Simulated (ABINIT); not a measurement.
GaAs:

```
As Ga
1.0
     3.99359    0.00000    0.00000
    -1.99680    3.45855    0.00000
     0.00000    0.00000    6.58611
As Ga
2 2
Cartesian
  1.9968 1.1529 5.7564
  0.0000 2.3057 2.4633
  1.9968 1.1529 3.2929
  0.0000 2.3057 6.5860
```

Measurements of this composition are mostly on another form, of space group No. 216.

Base run:

```yaml
Program: ABINIT 10.8.3 (patched build)
Functional: WC
Potentials_or_basis: JTH PAW PBE v2.0 sp
Cutoff: 463 eV
k_mesh: 8 × 8 × 4
Occupations: fermi-dirac, width 0.05 eV
Spin: no spin polarisation
```

Its results: band gap on the k mesh 0.36 eV, direct; pressure -0.2 GPa; largest force 0.009 eV/Å.

Task: The run is repeated on the same cell with these changes: functional from WC to revPBE. What comes out?

Result: Band gap on the k mesh 0.57 eV, direct; pressure 4.3 GPa; largest force 0.017 eV/Å.

revPBE binds less tightly than WC, so the same cell stands under more pressure.

Caveats: the PAW data sets were made with another functional, which shifts forces and pressure a little; this set keeps more shells in the core, which shifts pressures and gaps.

Wall-clock times with 4 atoms in the input: revPBE band structure, 1.7 min; WC band structure, 1.8 min. They ran on one thread of Arm Neoverse V2. Launch command: `abinit run.abi > log 2>&1`. This isn't a like-for-like benchmark. The hosts were shared with other jobs.
